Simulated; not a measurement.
# Relativity in SnP

```xyz
2
Lattice="0.0000 2.7793 2.7793 2.7793 0.0000 2.7793 2.7793 2.7793 0.0000" Properties=species:S:1:pos:R:3 pbc="T T T"
Sn    2.7793    2.7793    2.7793
P     0.0000    0.0000    0.0000
```

Atoms are numbered in the order listed.

The cell is the one relaxed in the Materials Project (mp-475), not relaxed further here; entries there can be hypothetical.

One fixed cell is solved with PBEsol by LAPW (all electrons) under different relativistic treatments. Pressure is positive in compression.

The runs use a Γ-centred 10×10×10 k mesh, Fermi–Dirac smearing of 0.05 eV, basis error target 0.5 meV/atom, no spin polarisation.

```tsv
setting	P (GPa)	lowest level at Γ above −25 eV, from the valence-band top or, without a gap, the Fermi level (eV)
scalar-relativistic	?	-21.63
non-relativistic	-1.73	?
with spin–orbit coupling	-1.85	-22.21
```

Fill in "lowest level at Γ above −25 eV, from the valence-band top or, without a gap, the Fermi level (eV)" for the row "non-relativistic".

-23.24.

Fill in "P (GPa)" for the row "scalar-relativistic".

-1.80.

Timing: 3 timed runs behind this (inputs of 2 atoms) needed 10 to 98 s of wall time each, on one thread of AMD EPYC 7R43 (Zen 3) or Arm Neoverse V1. The hosts were shared, so the times are rough. The program was a development build.
